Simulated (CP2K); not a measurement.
The system is ZrSnTe.

```
Te Sn Zr
1.0
     4.09708    0.00000    0.00000
     0.00000    4.09708    0.00000
     0.00000    0.00000    8.78584
Te Sn Zr
2 2 2
Direct
  0.00000 0.50000 0.38059
  0.50000 0.00000 0.61941
  0.50000 0.50000 0.00000
  0.00000 0.00000 0.00000
  0.00000 0.50000 0.73643
  0.50000 0.00000 0.26357
```

The cell comes from a database or a generator and needn't be the stable form of this composition.

| Quantity | Value |
| --- | --- |
| Program | CP2K 2026.2 |
| Task | single point |
| Functional | PBEsol |
| Potentials or basis | POTENTIAL_UZH Te GTH-PBE-q6, Sn GTH-PBE-q4, Zr GTH-PBE-q12; TZVP-MOLOPT-PBE-GTH basis |
| Density cutoff | 6123 eV |
| k mesh | 7 × 7 × 3 |
| Occupations | fermi-dirac, width 0.05 eV |
| Spin | no spin polarisation |

On this cell: pressure -0.4 GPa; largest force 0.118 eV/Å; band gap on the k mesh 0.11 eV, indirect (least direct gap 0.38 eV).

The same run follows on a disturbed copy (atoms moved at random, drawn with an rms of 0.05 Å):

```
Te Sn Zr
1.0
     4.09708    0.00000    0.00000
     0.00000    4.09708    0.00000
     0.00000    0.00000    8.78584
Te Sn Zr
2 2 2
Direct
  0.01265 0.49312 0.38018
  0.50386 0.00055 0.62183
  0.50044 0.50355 0.99915
  0.01160 0.00437 0.00256
  0.98965 0.49528 0.73161
  0.49753 0.01294 0.26907
```

Task: What does the disturbed cell give?

Result: The energy moves by +10.7 meV/atom; pressure -0.3 GPa; largest force 0.645 eV/Å; band gap on the k mesh none (metal or under the smearing width).

Forces on the atoms (eV/Å):
```
Te  -0.318  0.362  0.216
Te  -0.146 -0.123 -0.257
Sn   0.217  0.096  0.034
Sn  -0.424 -0.098 -0.088
Zr   0.320  0.156  0.469
Zr   0.351 -0.392 -0.373
```

Stress tensor (GPa, compression positive):
```
 0.18 -0.11 -0.01
-0.11  0.07 -0.12
-0.01 -0.12 -1.00
```

Caveats: the potentials were made for another functional, which shifts forces and pressure; the basis of atomic orbitals isn't converged, which shifts pressures, moduli and gaps; spin-orbit coupling is left out, which moves the levels of the heavy elements (some runs); an odd mesh through Γ misses points on the zone boundary, where band edges often lie (some runs).

Time and hardware: of two timed runs behind this (PBEsol single point; inputs of 6 atoms), the shorter took 76 s of wall time and the longer 83 s, on 3 MPI ranks of AMD EPYC 7571. Launch command: `OMP_NUM_THREADS=1 mpirun -n 3 cp2k.psmp -i zrsnte_scf.inp -o zrsnte_scf.out`. The hosts were shared, so the times are rough.
